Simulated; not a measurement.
## CaGaN, space group P4/nmm: a charge-density difference against the sublattices, step by step

With the DFT code, driven from Python.

Notebook, run cell by cell (the value of a cell's last expression is shown):

```python
import dft as az
import numpy as np
```

```python
VECTORS = np.array([
    [3.57, 0.0, 0.0],
    [0.0, 3.57, 0.0],
    [0.0, 0.0, 7.558],
])
SITES = [
    ("Ca", (0.0, 0.5, 0.6503)),
    ("Ca", (0.5, 0.0, 0.3497)),
    ("Ga", (0.0, 0.5, 0.0839)),
    ("Ga", (0.5, 0.0, 0.9161)),
    ("N", (0.0, 0.5, 0.33)),
    ("N", (0.5, 0.0, 0.67)),
]
```

```python
def on_lattice(cell):
    crystal = az.Crystal(lattice=az.Lattice.of(cell))
    for symbol, position in SITES:
        crystal = crystal.atom(symbol, position)
    return crystal
```

```python
# one cutoff and one grid for all runs, so that the fields can be subtracted
def solve(crystal):
    return (
        crystal.calculation()
        .functional("pbesol")
        .occupations("Fermi-Dirac")  # fractional filling near the Fermi level
        .basis(460, grid_basis="typed")
        .kpoints(7, 7, 3)  # sampling of the Brillouin zone
        .density()
        .run(threads=1)
    )
```

```python
whole = solve(on_lattice(VECTORS))
difference = whole.density().channels[0].density_e_per_ang3.copy()
binding = whole.report["free_energy_ev"]
for element in ["Ca", "Ga", "N"]:
    part = az.Crystal(lattice=az.Lattice.of(VECTORS))
    for symbol, position in SITES:
        if symbol == element:
            part = part.atom(symbol, position)
    alone = solve(part)
    difference -= alone.density().channels[0].density_e_per_ang3
    binding -= alone.report["free_energy_ev"]
    print(f"{element} sublattice: {alone.report['n_electrons']:g} electrons, {alone.report['n_iterations']} iterations")

voxel = abs(np.linalg.det(VECTORS)) / difference.size
print(f"energy of the crystal less its unpolarised sublattices: {binding / len(SITES):.4f} eV/atom")
print(f"net charge of the difference {difference.sum() * voxel:.5f} e, charge rearranged {0.5 * np.abs(difference).sum() * voxel:.3f} e")
print(f"extremes {difference.min():.4f} and {difference.max():.4f} e/A^3")
for (symbol, position) in SITES:
    index = tuple(int(round(p * n)) % n for p, n in zip(position, difference.shape))
    print(f"  change of the pseudo-density at the grid point nearest {symbol}: {difference[index]:+.4f} e/A^3")
```

    Ca sublattice: 20 electrons, 7 iterations
    Ga sublattice: 26 electrons, 6 iterations
    N sublattice: 10 electrons, 7 iterations
    energy of the crystal less its unpolarised sublattices: -3.7438 eV/atom
    net charge of the difference -0.00000 e, charge rearranged 1.351 e
    extremes -0.2485 and 0.1974 e/A^3
      change of the pseudo-density at the grid point nearest Ca: -0.0432 e/A^3
      change of the pseudo-density at the grid point nearest Ca: -0.0432 e/A^3
      change of the pseudo-density at the grid point nearest Ga: +0.1974 e/A^3
      change of the pseudo-density at the grid point nearest Ga: +0.1974 e/A^3
      change of the pseudo-density at the grid point nearest N: -0.0666 e/A^3
      change of the pseudo-density at the grid point nearest N: -0.0666 e/A^3

What to keep in mind:
- For a metal this k-point mesh is coarse: on a finer one energies can move by several to tens of meV an atom and pressures by half a GPa or more, differences at one mesh by less.
- Grid values close to the nuclei reflect the PAW or pseudopotential construction, not the all-electron fields.
- The starting cell is as deposited in a crystallographic database; the results hold for this polymorph, which needn't be the stable one.
- Charge moved counts every rearrangement, bonding and polarisation too, and is no transfer between atoms; the bare sublattices are artificial references. Values near the nuclei depend on the potentials.
- It ran for 18 s on 1 thread of Arm Neoverse N1, on a shared host, peak memory 0.43 GiB.
